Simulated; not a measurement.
## B₆P: pressure against volume

B₆P, R-3m, a = 5.970 Å, c = 11.789 Å. The structure is a Materials Project entry; whether it is the stable form wasn't checked. The program: PBEsol, PAW, 420 eV, Γ-centred 6×6×6 mesh on 14 atoms, Gaussian smearing 0.02 eV; no spin polarisation. Shape and atoms are relaxed at each volume; pressure is positive in compression.

```tsv
V (Å³/atom)	P (GPa)
7.623	32.80
7.883	?
8.143	14.13
8.403	6.57
8.663	-0.01
8.922	-5.73
9.182	-10.70
9.529	-16.33
```

**Question.** Take V0 = 8.663 Å³/atom, count pressures from its P0 = -0.01 GPa, fit the third-order Birch–Murnaghan form to the other rows, and predict the missing pressure.

**Answer.** With the Eulerian strain f = ½[(V0/V)^(2/3) − 1] and y = (P − P0)/[3f(1 + 2f)^(5/2)], the form is the line y = B0 + 1.5 B0 (B0′ − 4) f. Rows (f, y): 0.04450, 198.6; 0.02107, 201.8; 0.01026, 203.2; -0.00972, 206.0; -0.01902, 206.4; -0.03077, 207.2. Means f = 0.002720, y = 203.87; Σ(Δf)² = 0.003888, ΣΔfΔy = -0.4562; the slope is their ratio. y = 204.2 − 117.3 f GPa, so B0 = 204.2 GPa and B0′ = 4 + 2 × (-117.3)/(3 × 204.2) = 3.62. At V = 7.883, f = 0.03246, y = 200.39 and P = 22.83 GPa. The run gave 22.81 GPa, so the fit is 0.02 GPa too high, within the rms miss on the fitted rows (0.03 GPa).

Cost: 8 runs of about 5.3 core-minutes in all, on Oxide Virtual Turin-like Processor (Zen 5) (shared hosts).